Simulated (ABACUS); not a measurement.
# Y2C under changes of volume

One of the cells (22.713 Å³/atom); the others are scaled copies at fixed shape and fractional positions:

```
Y C
1.0
     1.81242    1.04640    5.98800
    -1.81242    1.04640    5.98800
     0.00000   -2.09280    5.98800
Y C
2 1
Direct
  0.74207 0.74207 0.74207
  0.25793 0.25793 0.25793
  0.00000 0.00000 0.00000
```

```yaml
Program: ABACUS 3.10.1
Functional: PBE
Potentials_or_basis: PseudoDojo NC SR 0.4.1 PBE standard
Cutoff: 1116 eV
Density_cutoff: 4463 eV
Basis: plane waves
k_mesh: 9 × 9 × 9
Occupations: fermi-dirac, width 0.05 eV
Spin: no spin polarisation
```

| volume (Å³/atom) | energy over the lowest point (meV/atom) | pressure (GPa) | largest force (eV/Å) |
| --- | --- | --- | --- |
| 21.350 | ? | ? | ? |
| 21.804 | 9.08 | 3.4 | 0.044 |
| 22.258 | 2.05 | 1.6 | 0.199 |
| 22.713 | 0.00 | -0.1 | 0.350 |
| 23.167 | 2.52 | -1.7 | 0.481 |
| 23.621 | 9.24 | -3.1 | 0.608 |
| 24.075 | 19.81 | -4.4 | 0.723 |

Question: What does the run at 21.350 Å³/atom give?

Answer: Energy over the lowest point 21.54 meV/atom; pressure 5.4 GPa; largest force 0.130 eV/Å.

Worked out: A Birch-Murnaghan fit of order 3 (a polynomial in V^(-2/3)) to the other rows has its minimum at 22.68 Å³/atom with B0 = V·E''(V) = 81 GPa and B' = 3.3 at fixed shape and positions, which overstates the stiffness. It gives 21.53 meV/atom at 21.350 Å³/atom, against the run's 21.54, and -dE/dV = 5.4 GPa, against 5.4.

Energies are extrapolated to zero smearing.

Caveats: there are fewer bands than atomic start orbitals, so a level may be missed at k points of high symmetry.

Cost: 7 timed runs behind this (PBE equation of state; inputs of 3 atoms) took 92 s to 2.4 min of wall time each (median 1.8 min), on 4 MPI ranks of Intel Xeon 6975P-C (Granite Rapids). Launch command: `OMP_NUM_THREADS=1 mpirun -np 4 abacus > log`. The hosts were shared with other jobs, which can slow a run.
